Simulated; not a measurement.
## How much do the gradients of Cs2SnI6 depend on the method?

Cell: a structure deposited in the COD, ions relaxed with PBE at fixed cell.

```cif
data_Cs2SnI6
_symmetry_space_group_name_H-M 'Fm-3m'
_symmetry_Int_Tables_number 225
_cell_length_a 11.6300
_cell_length_b 11.6300
_cell_length_c 11.6300
_cell_angle_alpha 90.000
_cell_angle_beta 90.000
_cell_angle_gamma 90.000
loop_
_atom_site_label
_atom_site_type_symbol
_atom_site_symmetry_multiplicity
_atom_site_Wyckoff_symbol
_atom_site_fract_x
_atom_site_fract_y
_atom_site_fract_z
Cs Cs 8 c 0.2500 0.2500 0.2500
Sn Sn 4 a 0.0000 0.0000 0.0000
I I 24 e 0.2488 0.5000 0.5000
```

One atom of each set is listed; the run and its k-mesh use a cell of 9 atoms with edges of 8.22, 8.22, 8.22 Å.

First run. All values are calculated (DFT, PBE, plane waves and PAW, scalar-relativistic, 420 eV cutoff, Γ-centred 5×5×5 k-points, Fermi–Dirac smearing 0.02 eV), not measured.

```json
{"site": "I", "V_zz (10²¹ V/m²)": "57.4", "η": "0.00"}
```

Second run. The same atoms and settings, except that spin–orbit coupling is included (fully relativistic PAW files).

Q: Given the first result, estimate the second.

A: 

```json
{"site": "I", "V_zz": "53.4", "η": "0.00", "change of V_zz": "-4.04"}
```

The largest change of V_zz is on I, from 57.4 to 53.4. In per cent, |V_zz| changes by -7 on I (all sites that start above 2). Sites without a gradient aren't listed.

With no gap above 0.1 eV, as in a metal, the gradients can converge slowly in k. Semilocal functionals make gaps too small and can close them, so the real compound need not be a metal.

Time and hardware: of two timed runs behind this (inputs of 9 atoms), the shorter took 18 s of wall time and the longer 1.8 min, on 4 threads of Arm Neoverse V1. Launch command: `dft run input.yaml --threads 4 --pin off --max-ram 8192MiB --backend cpu --events-out ev --progress --plain --runs-dir out`. The hosts were shared, and the program was a development build.
